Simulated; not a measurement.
# Understanding LaTaO₄ from first principles

**What was measured.** A cell as deposited of orthorhombic LaTaO4 (space group Cmc2_1), temperature not stated, from the Crystallography Open Database (2015, doi:10.1039/c4dt03721a), has axes, shortest first, 3.946, 5.664, 14.706 Å and 13.70 Å³/atom.

Level of theory: DFT, r²SCAN, scalar-relativistic, no spin polarisation; plane waves to 500 eV with PAW datasets, 6×6×4 k-mesh, Gaussian smearing of 0.05 eV; PAW files: the program's generated set soft_2.

The chain of runs began from a cell as deposited in COD, expanded in volume.

The relaxed structure (symmetry read at 0.01 Å). Symmetry: Cmc2_1, No. 36, orthorhombic system. The conventional cell has a = 3.952 Å, b = 14.712 Å, c = 5.649 Å, α = 90.00°, β = 90.00°, γ = 90.00°. Around La (site symmetry m) lie 7 O at 2.39 to 2.73 Å. Ta (site symmetry m) is surrounded by 6 O at 1.90 to 2.10 Å. O (site symmetry m) is surrounded by 1 Ta at 2.04 Å. O (site symmetry m) is surrounded by 1 Ta at 1.90 Å. Around O (site symmetry m) lie 2 Ta at 1.98 Å. O (site symmetry m) has 2 Ta at 1.92 to 2.10 Å as nearest neighbours. (Neighbours are counted to 15 % beyond the shortest distance.)

Problem. Should it be a metal or an insulator?

Solution. Formal charges La³⁺, Ta⁵⁺, O²⁻ balance and leave closed shells on every ion, so a band insulator is expected, and the gap is 3.89 eV.

Problem. What kind of gap is it?

Solution. It is indirect: 3.89 eV, against 3.97 eV for the smallest direct gap. Within 0.6 eV of the edges the projected states are 94 % O 2p at the top of the valence band and 77 % Ta 5d at the bottom of the conduction band. Crossing the gap moves an electron from the anion's filled p shell to the metal's empty orbitals, as in ionic insulators.

Problem. What fixes the bond lengths?

Solution. Shannon's ionic radii give a check on the bond lengths: Ta⁵⁺ with 6 neighbours 0.64 Å + O²⁻ 1.40 Å (six-fold value) = 2.04 Å against a computed mean of 1.99 Å. Sums and bonds agree within 3 %, so ion sizes set the bond lengths.

Problem. How stiff is it, in energy terms?

Solution. B0·V0 = 125.6 GPa × 13.68 Å³ = 10.73 eV/atom sets the scale: near the minimum ΔE ≈ ½ B0 V0 x², with x = V/V0 − 1, and a pressure of 1.3 GPa squeezes the volume by about 1 %. At the ends of the curve: x = −4.0 % predicts 8.5 meV/atom and the run gives 9.4; x = +7.0 % predicts 26.4 meV/atom and the run gives 22.5. Compression costs more and expansion less than the parabola says, since the crystal stiffens as it shrinks; B0′ measures that.

All results together:

```
Volume                                                : 13.69 Å³/atom
Band gap                                              : 3.89 eV
Smallest direct gap                                   : 3.97 eV
f electrons (orthogonalised atomic orbitals)          : La 0.27
Formation energy from the elements (0 K, uncorrected) : -3.52 eV/atom
Bulk modulus (Birch–Murnaghan)                        : 126 GPa
```

**Against experiment.** r²SCAN gives 3.952, 5.649, 14.712 Å and 13.69 Å³/atom, −0.1 % in volume (−0.0 % in length) from the database's cell. Agreement this close is partly luck: the calculation is for a static lattice, the crystal has zero-point motion and thermal expansion, roughly 0.7 to 1.8 % in volume at 300 K (room temperature assumed) by Grüneisen's rule, γ·3k_BT/(B0·V0) with γ of 1 to 2.5.

Kohn–Sham gaps of semilocal functionals lie under measured ones, often by a third or more. No spin–orbit coupling, a notable omission for heavy elements.

Wall time of the runs with 12 atoms in the input, where recorded: r2SCAN single point, 2.2 min; r2SCAN fixed-volume relaxation (5 runs), 2.6 to 3.9 min each. They ran on 4 threads of Arm Neoverse V2. Launch command: `dft run input.yaml --threads 4 --pin off --max-ram 8192MiB --backend cpu --events-out ev --progress --plain --runs-dir out`. The times give a sense of scale, and aren't a controlled comparison. The hosts were shared, so the times are rough. The program was a development build.
